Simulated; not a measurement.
# LaGa₂, settings compared

Launch command:

```bash
dft run input.yaml --threads 1 --pin off --max-ram 2560MiB --backend cpu --events-out ev --progress --plain --runs-dir out
```

input.yaml:

```yaml
crystal:
  lattice:
    - [4.362841, 0.0, 0.0]
    - [-2.181421, 3.778332, 0.0]
    - [0.0, 0.0, 4.459793]
  atoms:
    - { symbol: Ga, position: [0.3333, 0.6667, 0.5] }
    - { symbol: Ga, position: [0.6666, 0.3333, 0.5] }
    - { symbol: La, position: [0.0, 0.0, 0.0] }
  symmetry: { tolerance: 0.0003 }
kpoints:
  mp_grid: { grid: [5, 5, 4], shift: [0, 0, 0] }
magnetization:
  spin_polarized: false
scf:
  occupations: { method: fermi_dirac }
hamiltonian:
  pseudopotentials: { kind: paw }
  xc: pbe
basis:
  ecutwfc: 420
output:
  forces: true
  stress: true
  eigenvalues: true
relax:
  max_steps: 40
  cell: {}
```

Origin of the cell: a database entry, scaled a little.

The smearing width isn't typed, so it takes its default of 0.1 eV.

Output of this run (shortened):

```
SCF iter   1: F=—  HF=-13818.252477 eV  Δρ=1.29e-3  dr2=3.05e-3
SCF iter   2: F=—  HF=-13818.251019 eV  Δρ=8.74e-4  dr2=1.27e-3
SCF iter   3: F=—  HF=-13818.250858 eV  Δρ=5.24e-4  dr2=2.28e-4
SCF iter   4: F=—  HF=-13818.250698 eV  Δρ=1.20e-4  dr2=1.02e-5
SCF iter   5: F=—  HF=-13818.250723 eV  Δρ=3.94e-5  dr2=2.71e-6
SCF iter   6: F=—  HF=-13818.250723 eV  Δρ=1.42e-5  dr2=2.96e-7
SCF iter   7: F=-13818.250723 eV  HF=-13818.250723 eV  Δρ=5.18e-6  dr2=2.88e-8
relax step   1: F+E_penalty+E_count = -13818.250723 eV  Δ(F+E_penalty+E_count) = +0.000e0 eV  max|allowed force component| = 7.401e-17 eV/Å  Δτ_max = 0.0000 Å  P = -1.215 GPa  Ω = 73.516 Å³ […]
relax step   2: F+E_penalty+E_count = -13818.257224 eV  Δ(F+E_penalty+E_count) = -6.502e-3 eV  max|allowed force component| = 1.850e-16 eV/Å  Δτ_max = 0.0000 Å  P = +0.095 GPa  Ω = 72.142 Å³ […]
relax step   3: F+E_penalty+E_count = -13818.257353 eV  Δ(F+E_penalty+E_count) = -1.291e-4 eV  max|allowed force component| = 1.172e-16 eV/Å  Δτ_max = 0.0000 Å  P = -0.003 GPa  Ω = 72.288 Å³ […]
relax step   4: F+E_penalty+E_count = -13818.257162 eV  Δ(F+E_penalty+E_count) = +1.916e-4 eV  max|allowed force component| = 1.110e-16 eV/Å  Δτ_max = 0.0000 Å  P = -0.001 GPa  Ω = 72.288 Å³  stress off target by 1.20e-2 GPa […]
SCF 4 converged in 6 iterations: F = -13818.257162 eV  dr2 = 1.41e-11
basis re-selected at this cell: Δ(F+E_penalty+E_count) = +1.916e-4 eV, ΔP = +0.001 GPa vs the last step (what re-selecting the basis moved, of the pressure what is left beyond the Pulay corre […]
SCF converged after 6 iterations
Free energy (F): -13818.257162 eV
Harris-Foulkes:  -13818.257162 eV  (|F-HF|=3.64e-12)
Internal energy: -13818.213571 eV  (E = F + TS)
E sigma→0 (E₀):  -13818.235366 eV
Entropy (-TS):   -0.043591 eV (-14.530 meV/atom)
Fermi energy:    10.299026 eV
--- Per-component energies (eV) ---
  E_band       = -95.484921
  E_kinetic    = 423.222818
  E_local      = -4412.468425  (includes V_loc(G=0)·N_el)
  E_nonlocal   = 939.659273
  E_hartree    = 2048.464563
  E_xc         = -278.512152
  E_vxc        = -264.791283  (∫ρ·V_xc dr)
  E_paw        = -9389.182581  (= ΣΔE_a)
  E_vpaw       = -878.036050  (= ΣTr[D̂ρ^β])
  E_aug_tail   = -0.000206  (compensation charges beyond the density's cutoff)
  E_ewald      = -3149.396863
  E_smearing   = -0.043591  (= −TS)
  Σ components = -13818.257162   (vs F -13818.257162, Δ=0.00e0)
--- Forces (eV/Å), atoms counted from 1 ---
  atom   1  Ga     0.000000    -0.000000     0.000000
  atom   2  Ga    -0.000000     0.000000    -0.000000
  atom   3  La    -0.000000    -0.000000     0.000000
  max |Σ_I F_I| component: 3.70e-17 eV/Å
--- Stress (GPa, compression-positive) ---
        0.003936       0.000000      -0.000000
        0.000000       0.003936       0.000000
       -0.000000       0.000000      -0.011959
  P = ⅓ Tr σ = -0.0014 GPa (-0.014 kbar)
--- Relaxed structure (3 steps of the walk, 3 accepted, 1 SCFs on fresh bases) ---
  F+E_penalty+E_count = -13818.257162 eV   max|allowed force component| = 1.110e-16 eV/Å   (the final SCF, on the basis selected at the relaxed cell)
  cell:  # Å, volume = 72.2879 Å³
    - [4.323855, 2.860e-7, 0.0]
    - [-2.161928, 3.744568, 0.0]
    - [0.0, 0.0, 4.464702]
  atoms:
    - { symbol: Ga, position: [0.333333, 0.666667, 0.500000] }
    - { symbol: Ga, position: [0.666667, 0.333333, 0.500000] }
    - { symbol: La, position: [-1.696e-17, 0.0, 0.0] }
```

The same input was run again with these changes:

1. `scf.occupations.method` fermi_dirac → gaussian; `scf.occupations.width` default → 0.15
2. `hamiltonian.hubbard` default → { sites: [{ species: La, l: f, u_eff: 6.0 }], double_counting: amf }; `kpoints.mp_grid.shift` [0, 0, 0] → [0.5, 0.5, 0.5]
3. `scf.algorithm` default → direct_min; `hamiltonian.hubbard` default → { sites: [{ species: La, l: f, u_eff: 8.0 }], double_counting: fll }
4. `crystal.lattice` scaled; `scf.max_iter` default → 50

```csv
run,end,SCF iterations,volume (Å³/atom),max force component (eV/Å),moment (μB),ΔE(σ→0) (meV/atom)
base,converged,22,24.10,0.000,–,0
1,converged,22,24.10,0.000,–,-1.31
2,converged,24,24.17,0.001,–,–
3,converged,21,24.34,0.000,–,–
4,converged,83,24.10,0.000,–,–
```

Energies are compared only where functional, datasets, charge and starting cell are the same.

Caveats of the base run: no moments, though an odd count or open d shells may carry them; no spin-orbit coupling, though heavy elements are present; the k mesh is coarse if the cell is a metal; the relaxation held the start's symmetry, so the end may be a saddle point.

Run 2: the k mesh keeps only part of the crystal's symmetry.

The base run took 9.5 s on 1 thread of Arm Neoverse V1, with other jobs on the host, peak memory 0.35 GiB, from the program's own first density.
